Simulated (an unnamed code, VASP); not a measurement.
MgS (Niningerite), level by level in two programs

```
CELL_PARAMETERS angstrom
0.00000 2.56649 2.56649
2.56649 0.00000 2.56649
2.56649 2.56649 0.00000
ATOMIC_POSITIONS crystal
S 0.50000 0.50000 0.50000
Mg 0.00000 0.00000 0.00000
```

Single points on this cell with VASP 6.6.1 and the unnamed code. Each row is one pair of runs. Alike in all rows: spin: off; k mesh: 9 × 9 × 9; smearing: fermi-dirac, width 0.05 eV.

| level | VASP's potentials, cutoff | unnamed code's potentials, cutoff | gap on the k mesh at the Fermi level (eV), VASP | gap on the k mesh at the Fermi level (eV), the unnamed code | least direct gap on the mesh (eV), VASP | least direct gap on the mesh (eV), the unnamed code | pressure (GPa), VASP | pressure (GPa), the unnamed code |
| --- | --- | --- | --- | --- | --- | --- | --- | --- |
| LDA | VASP PAW LDA potentials, release 64 (S, Mg), 520 eV | unnamed-code PAW, 420 eV | ? | 2.78 | ? | 3.81 | ? | -0.2 |
| PBE | VASP PAW PBE potentials, release 64 (S, Mg), 520 eV | unnamed-code PAW, 420 eV | 3.00 | 3.01 | 4.04 | 4.05 | 4.3 | 4.6 |
| r2SCAN | VASP PAW PBE potentials, release 64 (S, Mg), 520 eV | unnamed-code PAW, 500 eV | 3.65 | 3.68 | 4.97 | 4.99 | 3.0 | 3.5 |
| PBEsol | VASP PAW PBE potentials, release 64 (S, Mg), 520 eV | unnamed-code PAW, 420 eV | 2.92 | 2.91 | 3.92 | 3.92 | 2.2 | 2.4 |

Task: Fill in what VASP gave in row 1.

Result: gap on the k mesh at the Fermi level (eV): 2.78; least direct gap on the mesh (eV): 3.82; pressure (GPa): -0.8.

Caveats: an odd mesh through Γ misses points on the zone boundary, where band edges often lie (VASP); the PAW data sets were made with another functional, which shifts forces and pressure a little (VASP); odd divisions of the mesh miss points on the zone boundary, where band edges often lie, so the gap on the mesh can be too wide (unnamed code); the PAW data sets come from PBE, with cores solved anew for the run's functional, which leaves a small shift of forces and pressure (unnamed code).

Wall times: LDA single point in the unnamed code, 0.55 s on 2 threads; PBE single point in the unnamed code, 0.57 s on 2 threads; r2SCAN single point in the unnamed code, 2.4 s on 2 threads. Between them, the runs used 1 to 2 threads of various Arm Neoverse and Intel Xeon processors. Each time covers all that its run computed. The hosts were shared with other jobs. The unnamed code was a development build.
